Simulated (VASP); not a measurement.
Runs of VASP 6.6.1 on MnAl15N16 (a cell with a defect). The cell holds a defect, 32 atoms: a = 6.220 Å, b = 6.220 Å, c = 9.960 Å, α = 90.00°, β = 90.00°, γ = 120.00°. 

```tsv
spin	fixed moment (μB)	mesh quality	gap on the mesh (eV)	moment (μB)	largest force (eV/Å)
off	-	not flagged	1.87	-	0.62
collinear, zero start	0	coarse	-	0.00	0.62
collinear, ferromagnetic start	-	coarse	(a)	4.00	1.90
collinear, ferromagnetic start	2	coarse	-	2.00	(b)
```

Alike in all rows: task single point; level PBEsol+U; potentials or basis VASP PAW PBE potentials, release 64 (Mn_pv, Al, N); Mn d U = 3.5 eV; cell as given; k mesh 3 × 3 × 2; cutoff (eV) 450; smearing gaussian 0.03 eV.

**Question.** Fill in the values left out.

**Answer.** (a) none; (b) 1.49.

Caveats: some runs use coarse meshes; the PAW data sets were made with another functional, which shifts forces and pressure a little; the total moment is fixed, so each spin has its own Fermi level (some runs).

A k mesh can miss the band edges.

Time and hardware: 4 timed runs behind this (PBEsol+U single point; inputs of 32 atoms) took 85 s to 3.8 min of wall time each, on 4 MPI ranks of Intel Xeon 6975P-C (Granite Rapids). Launch command: `mpirun -np 4 vasp_std > vasp.out`. The hosts were shared, so the times are rough.
